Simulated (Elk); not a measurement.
An Elk run on YSb with settings drawn from a wide range, so not all are converged; totals and levels move with the basis, and no second program has checked them. Method: DFT, revPBE, all-electron APW+lo, Dirac cores, scalar-relativistic bands in Elk 11.2.3 with local patches. Elk's input is in atomic units.

Command: `OMP_NUM_THREADS=1 elk` The run took 18 s on 1 thread of Arm Neoverse V2 (shared host), peak memory 0.12 GiB.

```
tasks
  0
  110
  115
  195

xctype
  21

rgkmax
  7

gmaxvr
  14

lmaxapw
  12

lmaxo
  8

lmaxi
  4

nrmtscf
  2

nempty
  4

epspot
  1e-06

epsengy
  0.0001

maxscl
  100

swidth
  0.001

stype
  3

lradstp
  4

mixtype
  3

hmaxvr
  4

tforce
  .true.

sppath
  './'

avec
  0.00000000000 5.88743661272 5.88743661272
  5.88743661272 0.00000000000 5.88743661272
  5.88743661272 5.88743661272 0.00000000000

atoms
  2
  'Y.in'
  1
  0.500000000000 0.500000000000 0.500000000000   0.000 0.000 0.000
  'Sb.in'
  1
  0.000000000000 0.000000000000 0.000000000000   0.000 0.000 0.000

ngridk
  5 5 5
```

Muffin-tin radii in the species files: Y 2.47, Sb 2.47 bohr.

The cell comes from COD entry 1537612, which wasn't checked; take it as a given geometry. It differs from other determinations. The listed cell was then made from it by scaling, straining or moving an atom.

Spin–orbit coupling is left out, though it moves levels of the heavy atoms by tenths of an eV or more.

Problem. What does the run give?

Solution. It converged; total energy -9869.8344 Ha, charge error 0.0016 e; sphere charges Y1 36.50, Sb2 48.80 e; gap none; Y1 core levels 1s 16856.2, 2s 2305.1, 2p1/2 2103.4, 2p3/2 2026.7, 3s 363.7, 3p1/2 289.5, 3p3/2 277.5, 3d3/2 147.1, 3d5/2 145.0 eV below the Fermi level; 15 SCF iterations.
